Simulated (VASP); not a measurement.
Crystal: KH3O2.

```
K H O
1.0
     5.78099    0.00000    0.00000
     0.00000    5.69184    0.00000
    -2.66583    0.00000    7.41039
K H O
4 12 8
Direct
  0.69960 0.75509 0.42339
  0.30040 0.25509 0.07661
  0.30040 0.24491 0.57661
  0.69960 0.74491 0.92339
  0.98655 0.97546 0.24677
  0.01345 0.47546 0.25323
  0.01345 0.02454 0.75323
  0.98655 0.52454 0.74677
  0.22925 0.71063 0.15392
  0.77075 0.21063 0.34608
  0.77075 0.28937 0.84608
  0.22925 0.78937 0.65392
  0.22904 0.70309 0.45853
  0.22904 0.79691 0.95853
  0.77096 0.29691 0.54147
  0.77096 0.20309 0.04147
  0.65688 0.24386 0.91483
  0.94450 0.14157 0.23740
  0.94450 0.35843 0.73740
  0.05550 0.85843 0.76260
  0.34312 0.75614 0.08517
  0.65688 0.25614 0.41483
  0.34312 0.74386 0.58517
  0.05550 0.64157 0.26260
```

The cell comes from a database or a generator and needn't be the stable form of this composition.

Program: VASP 6.6.1. Alike in all runs: task electric field gradients; no spin polarisation; cell as given; k mesh 4 × 4 × 3; cutoff (eV) 520; smearing fermi-dirac 0.02 eV.

Task: Order these runs on this cell by their band gap on the k mesh, lowest first.
A. level LDA; potentials or basis VASP PAW LDA potentials, release 64 (K_sv, H, O)
B. level r2SCAN; potentials or basis VASP PAW PBE potentials, release 64 (K_sv, H, O)
C. level PBE; potentials or basis VASP PAW PBE potentials, release 64 (K_sv, H, O)

Result: A (4.37 eV), C (4.66 eV), B (5.22 eV).

Caveats: an odd mesh through Γ misses points on the zone boundary, where band edges often lie.

Timing: 3 timed runs behind this (inputs of 24 atoms) took 6.2 to 19 min of wall time each, on one MPI rank of Intel Xeon Platinum 8488C (Sapphire Rapids). Launch command: `mpirun -np 1 vasp_std > vasp.out`. The hosts were shared, so the times are rough.
